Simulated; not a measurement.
# GaFe$_{3}$: do energies and stresses tell the same story?

Theory: DFT PBEsol, scalar-relativistic, plane waves, PAW.

Plane waves to 420 eV, a k mesh through Γ of 12×12×12 on the computed 4-atom cell and Gaussian smearing (0.10 eV); collinear spin from starting moments 0 2.55 2.55 2.55 μB.

Relaxed cell: Pm-3m, a = 3.598 Å, b = 3.598 Å, c = 3.598 Å, α = 90.00°, β = 90.00°, γ = 90.00°, 4 atoms in the primitive cell. Whether it is the stable form of this composition wasn't checked.

Energies at zero smearing and pressures from the stress tensor, at volumes with shape and atoms relaxed:
| V (Å³/atom) | E − E(first) (meV/atom) | P (GPa) |
| --- | --- | --- |
| 10.249 | 0.00 | 30.85 |
| 10.598 | -57.42 | 21.48 |
| 10.947 | -95.23 | 13.14 |
| 11.297 | -115.88 | 6.01 |
| 11.646 | -122.44 | 0.00 |
| 11.995 | -116.89 | -5.21 |
| 12.345 | -100.55 | -9.77 |
| 12.811 | -64.45 | -14.86 |

Question: Check P = −dE/dV between neighbouring volumes, and get the bulk modulus from the pressures alone.

Answer: With 1 eV/Å³ = 160.2 GPa:
```tsv
middle V (Å³/atom)	−ΔE/ΔV (GPa)	mean P (GPa)
10.423	26.330	26.165
10.773	17.338	17.309
11.122	9.473	9.574
11.471	3.006	3.007
11.821	-2.546	-2.602
12.170	-7.492	-7.488
12.578	-12.415	-12.313
```

The two differ by 0.17 GPa at most. The mean of two end pressures misses the average over a step by about ΔV² P″/12, up to 0.12 GPa here; with that taken off 0.29 GPa remains. The stress is the derivative of the free energy, not of the energy at zero smearing, and with free energies 0.06 GPa remains. The largest site moment goes from 2.01 to 2.43 μB along the series, which bends P(V). Around V = 11.646 Å³/atom, the two neighbours give B = −V ΔP/ΔV = 11.646 × 11.22 / 0.699 = 187.0 GPa, against B0 = 188.3 GPa from the Birch–Murnaghan fit of the energies.

Only parallel moments were tried here.

Only this magnetic start was tried.

Timing: 9 of the runs behind this (inputs of 4 atoms) took 28 s to 1.7 min of wall time each (median 35 s), on one thread of Arm Neoverse V1. Among them: PBEsol single point (7 runs), 28 to 39 s each; PBEsol cell relaxation, 1.7 min. Launch command: `dft run input.yaml --threads 1 --pin off --max-ram 2560MiB --backend cpu --events-out ev --progress --plain --runs-dir out`. The times give a sense of scale, and aren't a controlled comparison. The hosts were shared with other jobs. The program was a development build.
